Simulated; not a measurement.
**Band structure of AlCr$_{3}$B$_{4}$**

```
CELL_PARAMETERS angstrom
2.95560 0.00000 0.00000
0.00000 2.97780 0.00000
0.00000 0.00000 8.05390
ATOMIC_POSITIONS crystal
Al 0.50000 0.50000 0.50000
Cr 0.50000 0.00000 0.00000
Cr 0.00000 0.00000 0.29923
Cr 0.00000 0.00000 0.70077
B 0.00000 0.50000 0.10770
B 0.00000 0.50000 0.89230
B 0.50000 0.50000 0.22140
B 0.50000 0.50000 0.77860
```

Atoms are numbered in the order listed.

The conventional cell has a = 2.956 Å, b = 2.978 Å, c = 8.054 Å, α = 90.00°, β = 90.00°, γ = 90.00°. Around Al (atom 1) lie 2 B at 2.24 Å. Around Cr (atom 2) lie 12 B at 2.27 to 2.32 Å. Cr (atom 3) is surrounded by 6 B at 2.14 to 2.19 Å. Around B (atom 5) lie 3 B at 1.73 to 1.74 Å. B (atom 7) is surrounded by 2 B at 1.74 Å.

The cell comes from COD entry 4343328, which wasn't checked; take it as a given geometry.

Level of theory: DFT, PBE, all-electron LAPW, scalar-relativistic.

Numerical set-up: a Γ-centred 12×11×5 k mesh, Fermi–Dirac smearing of 0.03 eV, basis error target 1 meV/atom, spin-polarised from start moments Cr2 3, Cr3 3, Cr4 3 μB (the moments died away, and the run ended non-magnetic).

Points in fractions of the reciprocal vectors of this cell: Γ (0, 0, 0), X (0.5, 0, 0), S (0.5, 0.5, 0), Y (0, 0.5, 0), Z (0, 0, 0.5), U (0.5, 0, 0.5), R (0.5, 0.5, 0.5), T (0, 0.5, 0.5). The path joins them by straight lines in the order Γ–X–S–Y–Γ–Z–U–R–T; legs that retrace an earlier one aren't tabulated. Energies are in eV from the Fermi level.

Q: Is there a gap?

A: none: bands cross the Fermi level, a metal.

Q: List the levels between -14 and 5 eV at the symmetry points.

A: 
Γ: -12.10, -10.32, -6.51, -5.91, -3.78, -3.77, -3.60, -3.36, -3.06, -2.95, -2.79, -2.50, -0.52, 0.18, 0.24, 0.26, 0.29, 0.64, 0.67, 1.03, 1.38, 1.43, 3.46, 4.44, 4.47
X: -10.91, -10.78, -9.45, -8.95, -6.98, -6.70, -4.03, -3.84, -3.68, -3.34, -3.22, -3.00, -2.51, -0.87, -0.61, -0.44, -0.20, 0.13, 0.29, 0.86, 0.91, 1.28, 1.39, 3.79, 4.37
S: -10.45, -9.35, -9.02, -7.95, -5.86, -5.63, -5.16, -4.97, -4.78, -4.63, -3.84, -3.12, -3.03, -0.44, -0.33, -0.19, 0.47, 0.88, 1.05, 1.17, 1.19, 2.41, 2.69, 2.89, 3.38, 4.19, 4.31, 4.84
Y: -12.00, -10.87, -8.43, -7.58, -6.30, -5.26, -5.15, -5.13, -4.63, -3.60, -3.06, -2.23, -1.65, -1.43, -1.13, -1.11, -0.14, 0.30, 0.85, 0.96, 1.28, 1.67, 2.16, 3.03, 3.17, 3.61, 4.58
Z: -12.45, -9.28, -8.32, -4.08, -3.79, -3.76, -3.67, -3.62, -3.31, -3.02, -2.78, -2.70, -0.51, -0.14, 0.20, 0.29, 0.32, 0.84, 0.99, 1.15, 1.54, 1.70, 2.86, 3.32, 4.66
U: -10.87, -10.75, -9.57, -9.10, -6.39 (×2), -5.29, -4.12, -3.83, -3.04, -2.78, -2.73, -2.44, -1.08, -0.48, -0.43, -0.31, 0.06, 0.36, 0.98, 1.09, 1.14, 1.42, 3.84, 4.58
R: -10.45, -9.26, -9.13, -7.95, -5.85, -5.33, -5.08, -5.08, -4.97, -4.73, -3.84, -3.12, -3.03, -0.53, -0.33, -0.25, 0.48, 0.96, 1.13, 1.14, 1.38, 1.91, 2.70, 3.37, 3.44, 4.23, 4.31, 4.36
T: -11.99, -10.90, -8.29, -6.83, -6.83, -6.79, -5.12, -4.58, -3.63, -3.24, -3.16, -2.20, -2.10, -1.59, -1.20, -1.09, 0.17, 0.30, 0.59, 0.98, 1.22, 1.87, 2.09, 2.76, 3.21, 3.61, 3.67

Cost: the run behind this (8 atoms in its input) needed 3.3 min of wall time on 4 threads (processor not recorded). The program was a development build.
